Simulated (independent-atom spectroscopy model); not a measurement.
## Photoelectron survey of Ca₂NCl

Material: Ca₂NCl, density 2.825 g/cm³ (from a DFT-relaxed cell). Simulated survey. Each area is atoms × Dirac-Hartree-Slater cross section × dipole angular factor (unpolarised light) × TPP-2M mean free path, with flat transmission and tabulated elemental binding energies, so there are no chemical shifts. The TPP-2M gap parameter is set to 0, which shortens the paths if the solid is an insulator. Listed are full shells bound by more than 14 eV, with kinetic energy above 150 eV and area above 1 % of the strongest (a doublet is listed only if both partners pass the cuts on binding and kinetic energy, and then whole if its stronger partner passes 1 %); Auger lines and the 2s levels of N, O and F are left out, and shallow levels are bands in real solids.

Conditions: photon energy 1486.7 eV, 90° between source and analyser.

Peaks as binding energy (eV) (assignment, relative intensity): 18.0 (Cl 3s, 3.8), 25.4 (Ca 3p, 18.4), 44.3 (Ca 3s, 14.4), 200.0 (Cl 2p3/2, 24.4), 202.0 (Cl 2p1/2, 12.5), 270.0 (Cl 2s, 30.6), 346.2 (Ca 2p3/2, 100.0), 349.7 (Ca 2p1/2, 51.2), 401.6 (N 1s, 29.4), 438.4 (Ca 2s, 83.7).
